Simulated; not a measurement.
A first try at an all-electron equation of state of BN, space group F-43m, using the DFT code, driven from Python.

`eos_lapw.py`:
```python
# -*- coding: utf-8 -*-
"""All-electron equation of state of BN."""

import dft as az
from ase.eos import EquationOfState
from ase.units import GPa
import numpy as np

KGRID = (0, 4, 4)
FILLING = "fixed"

vectors0 = np.array([
    [0.0, 1.8075, 1.8075],
    [1.8075, 0.0, 1.8075],
    [1.8075, 1.8075, 0.0],
])
sites = [
    ("B", (0.0, 0.0, 0.0)),
    ("N", (0.25, 0.25, 0.25)),
]


def make_crystal(cell):
    crystal = az.Crystal(lattice=az.Lattice.of(cell))
    for symbol, position in sites:
        crystal = crystal.atom(symbol, position)
    return crystal

volumes, energies = [], []
for scale in np.linspace(0.92, 1.08, 5):
    cell = vectors0 * scale ** (1 / 3)
    model = (
        make_crystal(cell).calculation()
        .functional(az.Functional.PBESOL)
        .kpoints(*KGRID)
        .occupations(FILLING)  # no smearing
        .pseudopotentials("all_electron", lapw=True)
    )
    summary = model.run().report
    volumes.append(abs(np.linalg.det(cell)) / len(sites))
    energies.append(summary["free_energy_ev"] / len(sites))
    print(f"{scale:.3f} {volumes[-1]:9.4f} A^3/atom {energies[-1]:16.5f} eV/atom  (estimated basis error {1000 * summary['lapw_basis_errors']['total_ev_per_atom']:.2f} meV/atom)")
v0, e0, bulk = EquationOfState(volumes, energies, eos="birchmurnaghan").fit()
print(f"V0 = {v0:.4f} A^3/atom, B0 = {bulk / GPa:.1f} GPa")
```

```console
$ python eos_lapw.py
Traceback (most recent call last):
  File "eos_lapw.py", line 39, in <module>
    summary = model.run().report
              ~~~~~~~~~^^
  ...
dft.RefusalError: invalid value for `kpoints.mp_grid.grid`: each dimension must be in 1..=255
$ echo $?
1
```
(Library frames cut from the traceback.)

Find the fault and give the corrected script.

The fault: a mesh division is zero. The change:

```diff
--- before
+++ after
@@ -8,4 +8,4 @@
 
-KGRID = (0, 4, 4)
 FILLING = "fixed"
+KGRID = (10, 10, 10)
 
@@ -34,4 +34,4 @@
         .functional(az.Functional.PBESOL)
+        .occupations(FILLING)  # no smearing
         .kpoints(*KGRID)
-        .occupations(FILLING)  # no smearing
         .pseudopotentials("all_electron", lapw=True)
```

After the fix:

```console
$ python eos_lapw.py
0.920    5.4328 A^3/atom      -1080.08821 eV/atom  (estimated basis error 0.14 meV/atom)
0.960    5.6690 A^3/atom      -1080.12246 eV/atom  (estimated basis error 0.14 meV/atom)
1.000    5.9052 A^3/atom      -1080.12993 eV/atom  (estimated basis error 0.14 meV/atom)
1.040    6.1414 A^3/atom      -1080.11521 eV/atom  (estimated basis error 0.14 meV/atom)
1.080    6.3776 A^3/atom      -1080.08210 eV/atom  (estimated basis error 0.14 meV/atom)
V0 = 5.8599 A^3/atom, B0 = 385.8 GPa
```

What to keep in mind:
- All-electron totals depend on functional, relativistic treatment and basis; only differences at equal settings carry meaning.
- The starting cell is as deposited in a crystallographic database; the results hold for this polymorph, which needn't be the stable one.
- It ran for 24 s on 1 thread of Intel(R) Xeon(R) Processor @ 2.30GHz, with other jobs on the host, peak memory 0.4 GiB.
